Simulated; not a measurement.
Runs of the program on CdSe. Symmetry: F-43m, No. 216, cubic system. Conventional cell: a = 6.141 Å, b = 6.141 Å, c = 6.141 Å, α = 90.00°, β = 90.00°, γ = 90.00°. Around Cd (site symmetry -43m) lie 4 Se at 2.66 Å. Se (site symmetry -43m) has 4 Cd at 2.66 Å as nearest neighbours. Measurements of this composition are mostly on another form, of space group No. 186.

```csv
task,level,potentials or basis,k mesh,cutoff (eV),basis error allowed,mesh quality,gap on the mesh (eV),pressure (GPa),V0 of scaled cells (Å³/atom),B0 (GPa)
equation of state,PBEsol,"all-electron LAPW, scalar-relativistic",8 × 8 × 8,-,0.001 eV/atom,not flagged,-,-,28.13,52
single point,HSE06,all-electron PAW datasets made for the crystal,4 × 4 × 4,380,-,coarse,(b),(a),-,-
equation of state,r2SCAN,"all-electron LAPW, scalar-relativistic",8 × 8 × 8,-,0.001 eV/atom,not flagged,-,-,28.84,52
single point,PBE0,all-electron PAW datasets made for the crystal,4 × 4 × 4,380,-,coarse,2.14,0.1,-,-
```

Alike in all rows: no spin polarisation; cell as given; smearing fermi-dirac 0.05 eV.

Question: Fill in the values left out.

Answer: (a) 0.3; (b) 1.49.

Caveats: some runs use coarse meshes.

A k mesh can miss the band edges, and the runs leave out spin-orbit coupling on Cd, Se.

Runs at the PBE level aren't shown here.

Wall-clock times with 2 atoms in the input: PBEsol equation of state, 55 s; r2SCAN equation of state, 73 s; HSE06 single point, 1.7 min; PBE0 single point, 1.8 min. They ran on one thread of Intel Xeon 6975P-C (Granite Rapids) or Intel Xeon at 2.6 GHz (Ice Lake). The times give a sense of scale, and aren't a controlled comparison. The hosts were shared, and the program was a development build.
